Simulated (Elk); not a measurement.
Write the native input for Elk 11.2.3 (patched build) that does the following.

| Property | Result |
| --- | --- |
| Task | electrostatic potential |
| Functional | PBE |
| Potentials or basis | APW+lo light |
| rgkmax | 7 |
| k mesh | 6 × 6 × 1 |
| Occupations | fermi-dirac, width 0.05 eV |
| Spin | no spin polarisation |
| tasks | [0, 43, 33, 53] |
| Muffin-tin radii | Bi 2.8 bohr |
| gmaxvr | 12 |
| lmaxo | 7 |
| nempty | 8 |
| epspot | 1e-06 |
| epsengy | 1e-05 |
| maxscl | 120 |
| tshift | no |

Slab: Bi, a slab with vacuum.

```
CELL_PARAMETERS angstrom
4.53900 0.00000 0.00000
-2.26950 3.93089 0.00000
0.00000 0.00000 32.74350
ATOMIC_POSITIONS crystal
Bi 0.66667 0.33333 0.22905
Bi 0.33333 0.66667 0.40968
Bi 0.66667 0.33333 0.59032
Bi 0.33333 0.66667 0.77095
```

The cell isn't the ideal one: the (0 0 1) slab of Bi, cut from the database cell, not relaxed.

These files were run (other wordings do the same):

elk.in

```
tasks
  0
  43
  33
  53

xctype
  20

rgkmax
  7.0

gmaxvr
  12.0

lmaxo
  7

nempty
  8

epspot
  1e-06

epsengy
  1e-05

maxscl
  120

stype
  3

swidth
  0.001837466

plot3d
  0 0 0
  1 0 0
  0 1 0
  0 0 1
  17 17 117

tshift
  .false.

sppath
  './'

avec
  8.57746744610 0.00000000000 0.00000000000
  -4.28873372288 7.42830470847 0.00000000000
  0.00000000000 0.00000000000 61.87624736168

atoms
  1
  'Bi.in'
  4
  0.6666666667 0.3333333334 0.2290530945   0.000 0.000 0.000
  0.3333333333 0.6666666666 0.4096843648   0.000 0.000 0.000
  0.6666666667 0.3333333334 0.5903156352   0.000 0.000 0.000
  0.3333333333 0.6666666666 0.7709469055   0.000 0.000 0.000

ngridk
  6 6 1
```

Bi.in

```
 'Bi'                                       : spsymb
 'bismuth'                                  : spname
  -83.0000                                  : spzn
   380947.9285                              : spmass
  0.219529E-06    2.8000    49.7254    700    : rminsp, rmt, rmaxsp, nrmt
  24                                        : nstsp
   1   0   1   2.00000  T                   : nsp, lsp, ksp, occsp, spcore
   2   0   1   2.00000  T
   2   1   1   2.00000  T
   2   1   2   4.00000  T
   3   0   1   2.00000  T
   3   1   1   2.00000  T
   3   1   2   4.00000  T
   3   2   2   4.00000  T
   3   2   3   6.00000  T
   4   0   1   2.00000  T
   4   1   1   2.00000  T
   4   1   2   4.00000  T
   4   2   2   4.00000  T
   4   2   3   6.00000  T
   4   3   3   6.00000  T
   4   3   4   8.00000  T
   5   0   1   2.00000  T
   5   1   1   2.00000  T
   5   1   2   4.00000  T
   5   2   2   4.00000  F
   5   2   3   6.00000  F
   6   0   1   2.00000  F
   6   1   1   1.00000  F
   6   1   2   2.00000  F
   1                                        : apword
    0.1500   0  F                           : apwe0, apwdm, apwve
   0                                        : nlx
   5                                        : nlorb
   0   2                                    : lorbl, lorbord
    0.1500   0  F                           : lorbe0, lorbdm, lorbve
    0.1500   1  F
   1   2                                    : lorbl, lorbord
    0.1500   0  F                           : lorbe0, lorbdm, lorbve
    0.1500   1  F
   2   2                                    : lorbl, lorbord
    0.1500   0  F                           : lorbe0, lorbdm, lorbve
    0.1500   1  F
   2   2                                    : lorbl, lorbord
    0.1500   0  F                           : lorbe0, lorbdm, lorbve
   -0.9498   0  T
   0   2                                    : lorbl, lorbord
    0.1500   0  F                           : lorbe0, lorbdm, lorbve
   -0.5393   0  T
```

Potentials or basis: APW+lo light.

Run with:

```console
$ OMP_NUM_THREADS=8 elk
```

It gave:

| Quantity | Value |
| --- | --- |
| Band gap on the k mesh | none (metal or under the smearing width) |
| Work function | 4.84 eV |
| Density of states at the Fermi level | 22.40 states/eV per cell |

Caveat: levels beside a vacuum are less certain in this program; the basis is light, so values aren't converged; spin-orbit coupling is left out, which moves the levels of the heavy elements; some core charge leaks from the spheres.

Run time: 73 s on 8 threads of Arm Neoverse V2, on a shared host, peak memory 0.74 GiB.
